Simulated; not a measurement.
A single-point calculation of BaO (P6_3/mmc) from a database of computed structures with a PAW code, at the level DDH-PBE0. The geometry is the r2SCAN minimum.

input.yaml:
```yaml
crystal:
  lattice:
    - [3.7867567961, 0.0, 0.0]
    - [-1.893378398, 3.2794275834, 0.0]
    - [0.0, 0.0, 6.6167311945]
  atoms:
    - { symbol: Ba, position: [0.3333333333, 0.6666666667, 0.25] }
    - { symbol: Ba, position: [0.6666666667, 0.3333333333, 0.75] }
    - { symbol: O, position: [0.0, 0.0, 0.5] }
    - { symbol: O, position: [0.0, 0.0, 0.0] }
  host: atoms
kpoints:
  mp_grid: { grid: [6, 6, 4] }
  band_path:
    path:
      - [0.0, 0.0, 0.0]
      - [0.5, 0.0, 0.0]
      - [0.3333333333, 0.3333333333, 0.0]
      - [0.0, 0.0, 0.5]
      - [0.5, 0.0, 0.5]
      - [0.3333333333, 0.3333333333, 0.5]
      - [0.0, 0.5, 0.0]
    npoints: 1
hamiltonian:
  xc:
    exchange: pbe
    correlation: pbe
    exx: { coeff: inverse_dielectric }
scf:
  occupations: { method: fixed }
  n_extra_bands: 5
output:
  forces: true
  stress: true
  eigenvalues: true
```

Run as `dft run input.yaml --threads 2 --pin off --max-ram 2211MiB --backend cpu --events-out ev --progress --plain --runs-dir out`. Wall time 2.2 min on 2 threads of Arm Neoverse V2 (shared host); peak host memory 1.9 GiB.

The log, with set-up remarks and timings taken out:
```
Functional definition: unnamed
ε∞ on k-mesh 6×6×4 of a primitive cell: xx 4.4375, yy 4.4375, zz 4.6850; 3/Tr ε∞, of that cell with its empty space = 0.2212395229300684
Crystal: 4 atoms, lattice volume = 82.169 Å³
Basis set: ecut = 420 eV, 1607 PW (Γ)
Bands: 21, of which v1, the nominal top of the filled ones, is band 16 counted from 1 (15 counted from 0)
Symmetry: 24 space group operations
Space group: P63/mmc (ITA 194)
k-points: 21 of 144
hybrid outer 1: dexx = +1.362e-2 eV, tail = 2.79e-5 eV
hybrid outer 2: dexx = +4.376e-7 eV, tail = 8.88e-9 eV, Δε = 2.16e-3 eV
NSCF: frozen V_eff on 7 k-points
hybrid SCF converged: 2 outer / 13 inner (+3 warm-up)
Free energy (F): -13045.398281 eV
Fermi energy:    7.843324 eV
--- Stress (GPa, compression-positive) ---
       -0.152614       0.000000       0.000000
        0.000000      -0.152614       0.000000
        0.000000       0.000000      -0.436743
  P = ⅓ Tr σ = -0.2473 GPa (-2.473 kbar)
```

bands.tsv, columns around the gap (it counts bands from 0):
```tsv
# k_distance	band_11	band_12	band_13	band_14	band_15	band_16	band_17	band_18	band_19
# fermi_ev = 7.843324
# [0, 0, 0] at k_distance = 0.000000
# [0.5, 0, 0] at k_distance = 0.957970
# [0.3333333333, 0.3333333333, 0] at k_distance = 1.511054
# [0, 0, 0.5] at k_distance = 2.714814
# [0.5, 0, 0.5] at k_distance = 3.672784
# [0.3333333333, 0.3333333333, 0.5] at k_distance = 4.225868
# [0, 0.5, 0] at k_distance = 4.954794
# levels_relative_to = fermi_ev
0.000	-1.039	-1.039	-0.989	-0.989	0.000	5.097	5.732	6.091	7.215
0.958	-1.550	-1.216	-0.663	-0.278	-0.040	4.297	6.736	7.020	9.256
1.511	-1.097	-0.899	-0.866	-0.866	-0.778	6.112	6.112	8.195	8.639
2.715	-1.280	-1.041	-1.041	-1.041	-1.041	5.938	5.938	7.597	7.597
3.673	-1.135	-1.118	-1.118	-0.912	-0.912	5.625	5.625	7.485	7.485
4.226	-1.993	-0.904	-0.904	-0.057	-0.057	6.623	6.623	7.408	7.408
4.955	-1.550	-1.216	-0.663	-0.278	-0.040	4.297	6.736	7.020	9.256
```
In order the rows are Γ, M, K, A, L, H, M.

DDH-PBE0 gives an indirect gap of 4.30 eV, from Γ to M; the least direct gap is 4.34 eV at M. The fraction of exact exchange came out as 0.221. The mean stress, -0.2 GPa, is small, and the program warns that its thresholds are loose for a hybrid's stress.

(Simulation; spin polarisation is off.)

The runs are scalar-relativistic, without spin-orbit coupling.

The meshes of the hybrids are coarse, so their gaps aren't converged to the digits shown.
